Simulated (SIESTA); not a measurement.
AlAs under changes of volume

One of the cells (23.128 Å³/atom); the others are scaled copies at fixed shape and fractional positions:

```xyz
2
Lattice="0.0000 2.8491 2.8491 2.8491 0.0000 2.8491 2.8491 2.8491 0.0000" Properties=species:S:1:pos:R:3 pbc="T T T"
As    4.2737    4.2737    4.2737
Al    0.0000    0.0000    0.0000
```

| Property | Result |
| --- | --- |
| Program | SIESTA 5.4.2 |
| Functional | PBE |
| Potentials or basis | PseudoDojo 0.4 standard (PBE files) |
| Basis | DZP (energy shift 0.002 Ry) |
| Grid cutoff | 500 Ry |
| Energy shift | 0.002 Ry |
| k mesh | 8 × 8 × 8 |
| Occupations | fermi-dirac, width 0.05 eV |
| Spin | no spin polarisation |

```csv
volume (Å³/atom),energy over the lowest point (meV/atom),pressure (GPa),gap on the mesh (eV)
21.314,72.11,9.9,1.55
21.768,47.27,7.7,1.59
22.221,28.31,5.8,1.62
23.128,?,?,?
23.582,0.80,0.9,1.70
24.035,0.00,-0.4,1.73
```

Q: What does the run at 23.128 Å³/atom give?

A: Energy over the lowest point 5.48 meV/atom; pressure 2.4 GPa; gap on the mesh 1.68 eV.

Worked out: A Birch-Murnaghan fit of order 3 (a polynomial in V^(-2/3)) to the other rows has its minimum at 23.91 Å³/atom with B0 = V·E''(V) = 68 GPa and B' = 4.1. It gives 5.52 meV/atom at 23.128 Å³/atom, against the run's 5.48, and -dE/dV = 2.4 GPa, against 2.4. A straight line through the other rows of the gap, of slope 1.45 eV per unit of ln V, gives 1.67 eV, against the run's 1.68.

Energies are extrapolated to zero smearing.

Caveats: semicore shells carry a single zeta, which can move pressures by several GPa and volumes by a few percent; the basis of atomic orbitals isn't converged, which shifts pressures, moduli and gaps.

A mesh can miss the band edges. Spin-orbit coupling on As is left out.

Run times: 6 timed runs behind this (PBE single point; inputs of 2 atoms) took 38 to 46 s of wall time each (median 42 s), on one thread of Arm Neoverse V2. Launch command of the longest: `siesta < AlAs.fdf > AlAs.out 2>&1`. The hosts were shared, so the times are rough.
